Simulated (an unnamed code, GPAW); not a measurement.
## A script for MgTePb2O6 (GLLB-SC)

These are simulated results from GPAW 26.7.0, not measurements. The cell began as a measured structure and was relaxed with r2SCAN in plane waves (unnamed code). All runs are without spin polarisation.

It is cubic, Fm-3m (No. 225); a = 7.985 Å in the conventional setting, 12.73 Å³ an atom. Around Mg lie 6 O at 2.07 Å; around Te lie 6 O at 1.92 Å; around Pb lie 12 O at 2.82 Å; around O lie 1 Te at 1.92 Å and 1 Mg at 2.07 Å and 4 Pb at 2.82 Å.

GLLB-SC is a model potential. Its fundamental gap is the Kohn-Sham gap plus a derivative discontinuity, which the script evaluates at the band edges among the listed k points. Its total energy isn't variational and serves nothing here.

run.py reads:

```python
import json
from ase import Atoms
from gpaw import GPAW, PW, FermiDirac

atoms = Atoms(['Mg', 'Te', 'Pb', 'Pb', 'O', 'O', 'O', 'O', 'O', 'O'],
              cell=[[0.0, 3.99246023, 3.99246023], [3.99246023, 0.0, 3.99246023], [3.99246023, 3.99246023, 0.0]],
              scaled_positions=[[0.0, 0.0, 0.0], [0.5, 0.5, 0.5], [0.25, 0.25, 0.25], [0.75, 0.75, 0.75], [0.740537735, 0.259462265, 0.259462265], [0.259462265, 0.740537735, 0.259462265], [0.259462265, 0.740537735, 0.740537735], [0.740537735, 0.259462265, 0.740537735], [0.259462265, 0.259462265, 0.740537735], [0.740537735, 0.740537735, 0.259462265]],
              pbc=True)
calc = GPAW(mode=PW(400), xc='GLLBSC', kpts={'size': (4, 4, 4), 'gamma': True},
            occupations=FermiDirac(0.02), maxiter=100, legacy_gpaw=True, txt='gpaw.txt')
atoms.calc = calc
res = {'energy': atoms.get_potential_energy(force_consistent=True)}
res['electrons'] = calc.get_number_of_electrons()
res['k'] = calc.get_ibz_k_points().tolist()
res['levels'] = [calc.get_eigenvalues(kpt=i).tolist() for i in range(len(res['k']))]
points = [[0.0, 0.0, 0.0], [0.5, 0.0, 0.5], [0.625, 0.25, 0.625], [0.375, 0.375, 0.75], [0.5, 0.5, 0.5], [0.5, 0.25, 0.75], [0.0, 0.489583, 0.489583]]
bands = calc.fixed_density(kpts=points, symmetry='off', nbands=round(res['electrons']) // 2 + 6, convergence={'bands': -2}, txt='bands.txt')
res['points'] = [bands.get_eigenvalues(kpt=i).tolist() for i in range(len(points))]
homo, lumo = bands.get_homo_lumo()
potential = calc.hamiltonian.xc.response.calculate_discontinuity_potential(homo, lumo)
res['discontinuity'] = bands.hamiltonian.xc.response.calculate_discontinuity(potential)
json.dump(res, open('results.json', 'w'))
print('free energy (eV):', round(res['energy'], 5))
```

Command: `python run.py`.

The log gpaw.txt, trimmed of paths, versions and times, then the last line on the terminal. An iter line gives the energy in eV and the logarithms of the changes of orbitals (plane waves alone) and density (c: converged):

```
___ ___ ___ _ _ _
 |   |   |_  | | | |

 | | | | | . | | | |

 |__ |  _|___|_____|  26.7.0
 |___|_|

Input parameters:
  kpts: {gamma: True,
         size: (4, 4, 4)}
  maxiter: 100
  mode: {ecut: 400.0,
         name: pw}
  occupations: {fixmagmom: False,
                name: fermi-dirac,
                width: 0.02}
  xc: GLLBSC

System changes: positions, numbers, cell, pbc, initial_charges, initial_magmoms

Initialize ...

species:
  Mg:
    name:    Magnesium
    Z:       12.0
    valence: 10
    core:    2
    charge:  0.0  # [|e|]
    compensation charges:
      type: gauss
      rc: 0.33  # [Å]
      lmax: 2
    cutoffs:
      filter: 1.86  # [Å]
      core: 0.54  # [Å]
    projectors
    | kind |    occ | energy [eV] | rcut [Å] |

    |------|--------|-------------|----------|

    |   2s |  2.000 |     -81.998 |    1.090 |

    |   3s |  2.000 |      -6.877 |    1.090 |

    |   2p |  6.000 |     -48.239 |    1.085 |

    |   3p |  0.000 |      -3.605 |    1.085 |

    |    d |        |       0.000 |    1.037 |

    Using partial waves for Mg as LCAO basis

  Te:
    name:    Tellurium
    Z:       52.0
    valence: 6
    core:    46
    charge:  0.0  # [|e|]
    compensation charges:
      type: gauss
      rc: 0.36  # [Å]
      lmax: 2
    cutoffs:
      filter: 2.09  # [Å]
      core: 3.17  # [Å]
    projectors
    | kind |    occ | energy [eV] | rcut [Å] |

    |------|--------|-------------|----------|

    |   5s |  2.000 |     -17.259 |    1.180 |

    |   5p |  4.000 |      -8.515 |    1.196 |

    |    s |        |       9.952 |    1.180 |

    |    p |        |      18.697 |    1.196 |

    |    d |        |       0.000 |    1.238 |

    Using partial waves for Te as LCAO basis

  Pb:
    name:    Lead
    Z:       82.0
    valence: 14
    core:    68
    charge:  0.0  # [|e|]
    compensation charges:
      type: gauss
      rc: 0.38  # [Å]
      lmax: 2
    cutoffs:
      filter: 2.36  # [Å]
      core: 2.43  # [Å]
    projectors
    | kind |    occ | energy [eV] | rcut [Å] |

    |------|--------|-------------|----------|

    |   6s |  2.000 |     -13.011 |    1.259 |

    |   6p |  2.000 |      -4.841 |    1.275 |

    |   5d | 10.000 |     -22.546 |    1.217 |

    |    s |        |      14.200 |    1.259 |

    |    p |        |      22.370 |    1.275 |

    |    d |        |       4.665 |    1.217 |

    Using partial waves for Pb as LCAO basis

  O:
    name:    Oxygen
    Z:       8.0
    valence: 6
    core:    2
    charge:  0.0  # [|e|]
    compensation charges:
      type: gauss
      rc: 0.21  # [Å]
      lmax: 2
    cutoffs:
      filter: 1.17  # [Å]
      core: 0.83  # [Å]
    projectors
    | kind |    occ | energy [eV] | rcut [Å] |

    |------|--------|-------------|----------|

    |   2s |  2.000 |     -28.986 |    0.688 |

    |   2p |  4.000 |     -13.358 |    0.598 |

    |    s |        |      -1.774 |    0.688 |

    |    p |        |      13.853 |    0.598 |

    |    d |        |       0.000 |    0.619 |

    Using partial waves for O as LCAO basis

Reference energy: -1336604.956388  # eV

Spin-paired calculation

Convergence criteria:
 Maximum [total energy] change in last 3 cyles: 0.0005 eV / valence electron
[... 37 lines left out ...]
  (-1  1  0)  (-1  0  0)  ( 0  0 -1)  ( 0 -1  0)  (-1  1  0)  (-1  0  1)
  (-1  0  0)  (-1  1  0)  ( 0 -1  0)  ( 0  0 -1)  (-1  0  1)  (-1  1  0)

64 k-points: 4 x 4 x 4 Monkhorst-Pack grid + [1/8,1/8,1/8]
8 k-points in the irreducible part of the Brillouin zone
       k-points in crystal coordinates                weights
   0:     0.00000000    0.00000000    0.00000000          1/64
   1:     0.25000000    0.25000000    0.00000000          6/64
   2:     0.25000000    0.25000000    0.25000000          8/64
   3:     0.50000000    0.25000000   -0.25000000          6/64
   4:     0.50000000    0.25000000    0.25000000         12/64
   5:     0.50000000    0.50000000    0.00000000          3/64
   6:     0.50000000    0.50000000    0.25000000         24/64
   7:     0.50000000    0.50000000    0.50000000          4/64

Wave functions: Plane wave expansion
  Cutoff energy: 400.000 eV
  Number of coefficients (min, max): 2277, 2332
  Pulay-stress correction: 0.000000 eV/Ang^3 (de/decut=0.000000)
  Using FFTW library
  ScaLapack parameters: grid=1x1, blocksize=None
  Wavefunction extrapolation:
    Improved wavefunction reuse through dual PAW basis

Occupation numbers: Fermi-Dirac:
  width: 0.0200  # eV

Eigensolver
   Davidson(niter=2)

Densities:
  Coarse grid: 27*27*27 grid
  Fine grid: 54*54*54 grid
  Total Charge: 0.000000

Density mixing:
  Method: separate
  Backend: msr1
  Linear mixing parameter: 0.05
  old densities: 10
  Width of damping distribution: 1.1
  Damping of long wavelength oscillations: 20

Hamiltonian:
  XC and Coulomb potentials evaluated on a 54*54*54 grid
  Using the GLLBSC Exchange-Correlation functional
  External potential:
    NoExternalPotential

XC parameters: GLLBSC functional being used consists of
  -----------------------------------------------------------------------
  | Weight | Module     | Description                                   |

  -----------------------------------------------------------------------
  |  1.000 | SCREENING  | GGA_X_PBE_SOL with 2 nearest neighbor stencil |

  |  1.000 | RESPONSE   | eps=0.0500 eV                                 |

  |  1.000 | XC         | GGA_C_PBE_SOL with 2 nearest neighbor stencil |

  -----------------------------------------------------------------------

Total number of cores used: 1

Number of atoms: 10
Number of atomic orbitals: 54
Number of bands in calculation: 52
Number of valence electrons: 80
Bands to converge: occupied

... initialized

Initializing position-dependent things.

Density initialized from atomic densities
Creating initial wave functions:
  52 bands from LCAO basis set
Positions:
   0 Mg     0.000000    0.000000    0.000000    ( 0.0000,  0.0000,  0.0000)
   1 Te     3.992460    3.992460    3.992460    ( 0.0000,  0.0000,  0.0000)
   2 Pb     1.996230    1.996230    1.996230    ( 0.0000,  0.0000,  0.0000)
   3 Pb     5.988690    5.988690    5.988690    ( 0.0000,  0.0000,  0.0000)
   4 O      2.071786    3.992460    3.992460    ( 0.0000,  0.0000,  0.0000)
   5 O      3.992460    2.071786    3.992460    ( 0.0000,  0.0000,  0.0000)
   6 O      5.913135    3.992460    3.992460    ( 0.0000,  0.0000,  0.0000)
   7 O      3.992460    5.913135    3.992460    ( 0.0000,  0.0000,  0.0000)
   8 O      3.992460    3.992460    2.071786    ( 0.0000,  0.0000,  0.0000)
   9 O      3.992460    3.992460    5.913135    ( 0.0000,  0.0000,  0.0000)

Unit cell:
           periodic     x           y           z      points  spacing
  1. axis:    yes    0.000000    3.992460    3.992460    27     0.1707
  2. axis:    yes    3.992460    0.000000    3.992460    27     0.1707
  3. axis:    yes    3.992460    3.992460    0.000000    27     0.1707

  Lengths:   5.646191   5.646191   5.646191
  Angles:   60.000000  60.000000  60.000000

Effective grid spacing dv^(1/3) = 0.1863

iter:   1   -69.050876
iter:   2   -64.028112   -0.90  -0.89
iter:   3   -48.375695   -0.58  -0.94
iter:   4   -47.912099   -1.41  -1.33
iter:   5   -48.769983   -1.27  -1.43
iter:   6   -46.662468   -2.08  -1.60
iter:   7   -46.217886   -2.53  -2.42
iter:   8   -46.612240   -3.15  -2.34
iter:   9   -46.636015   -4.29  -2.90
iter:  10   -46.583269   -5.00  -3.06
iter:  11   -46.581905   -5.12  -3.56
iter:  12   -46.584597c  -6.43  -3.85
iter:  13   -46.584644c  -7.34  -4.50c
iter:  14   -46.583542c  -7.94c -4.79c

Converged after 14 iterations.

Energy contributions relative to reference atoms: (reference = -1336604.956388)

Kinetic:        +49.649753
Potential:      -21.769067
External:        +0.000000
XC:             -73.961987
Entropy (-ST):   -0.000000
Local:           -0.502241
SIC:             +0.000000
--------------------------
Free energy:    -46.583542
Extrapolated:   -46.583542

GLLBSC response reference energy: 4.53715 eV (from HOMO)

Showing only first 2 kpts
 Kpt  Band  Eigenvalues  Occupancy
  0    38      4.23417    2.00000
  0    39      4.23417    2.00000
  0    40      8.01600    0.00000
  0    41     11.84603    0.00000

  1    38      3.70912    2.00000
  1    39      4.21110    2.00000
  1    40      8.76995    0.00000
  1    41     10.39861    0.00000

Fermi level: 5.79011

Gap: 3.478 eV
Transition (v -> c):
  (s=0, k=5, n=39, [0.50, 0.50, 0.00]) -> (s=0, k=0, n=40, [0.00, 0.00, 0.00])
Direct/indirect transitions are different
Direct gap: 3.782 eV
Transition at: (s=0, k=0, n=39, [0.00, 0.00, 0.00])

free energy (eV): -46.58354
```

The gap in the log is over the mesh alone; results.json adds the listed points. GLLB-SC gives a gap of 4.59 eV (3.478 eV Kohn-Sham over the listed points plus 1.112 eV discontinuity). On the same cell, plane-wave PBE (unnamed code, 6×6×6 k points and the special points) gives a gap of 2.72 eV and r2SCAN a gap of 3.36 eV; on shared hosts these took about 9.2 and 20 core-seconds on the 10-atom cell. Spin-orbit coupling, left out in all these runs, can cut or reorder the gap by tenths of an eV, up to about 1 eV with Pb or Bi.

Spin-orbit coupling is left out; in compounds of Pb, Bi, Tl or Hg it can lower a gap by up to about 1 eV, split its edges or invert the bands.
